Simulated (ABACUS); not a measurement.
Crystal: AgBr.

```
Ag Br
1.0
     0.00000    2.87015    2.87015
     2.87015    0.00000    2.87015
     2.87015    2.87015    0.00000
Ag Br
1 1
Cartesian
  0.0000 0.0000 0.0000
  2.8702 2.8702 2.8702
```

* Program: ABACUS 3.10.1
* Task: single point
* Functional: PBE
* Potentials or basis: PseudoDojo NC SR 0.4.1 PBE standard
* Cutoff: 1361 eV
* Density cutoff: 5442 eV
* Basis: DZP LCAO (the cutoffs set its grid)
* k mesh: 8 × 8 × 8
* Occupations: fermi-dirac, width 0.05 eV
* Spin: no spin polarisation

On this cell: pressure 2.9 GPa; largest force zero by symmetry; band gap on the k mesh 0.74 eV, indirect (least direct gap 2.69 eV).

The same run follows on a disturbed copy (atoms moved at random, drawn with an rms of 0.05 Å):

```xyz
2
Lattice="0.0000 2.8702 2.8702 2.8702 0.0000 2.8702 2.8702 2.8702 0.0000" Properties=species:S:1:pos:R:3 pbc="T T T"
Ag    0.0018    0.0285    0.0058
Br    2.8517    2.9138    2.8666
```

Task: What does the disturbed cell give?

Result: The energy moves by +0.3 meV/atom; pressure 2.9 GPa; largest force 0.042 eV/Å; band gap on the k mesh 0.74 eV, indirect (least direct gap 2.68 eV).

Forces in eV/Å, atoms in the order of the input:
```
Ag  -0.032  0.024 -0.014
Br   0.032 -0.024  0.014
```

Caveats: the atomic orbitals were generated for these runs and aren't a published set; the basis of atomic orbitals isn't converged, which shifts pressures, moduli and gaps.

A k mesh can miss the band edges.

Of two timed runs behind this (PBE single point; inputs of 2 atoms), the shorter needed 4.2 s of wall time and the longer 7.8 s, on 4 MPI ranks of Intel Xeon at 2.6 GHz (Ice Lake). Launch command: `OMP_NUM_THREADS=1 mpirun -np 4 abacus > log`. The hosts were shared with other jobs, which can slow a run.
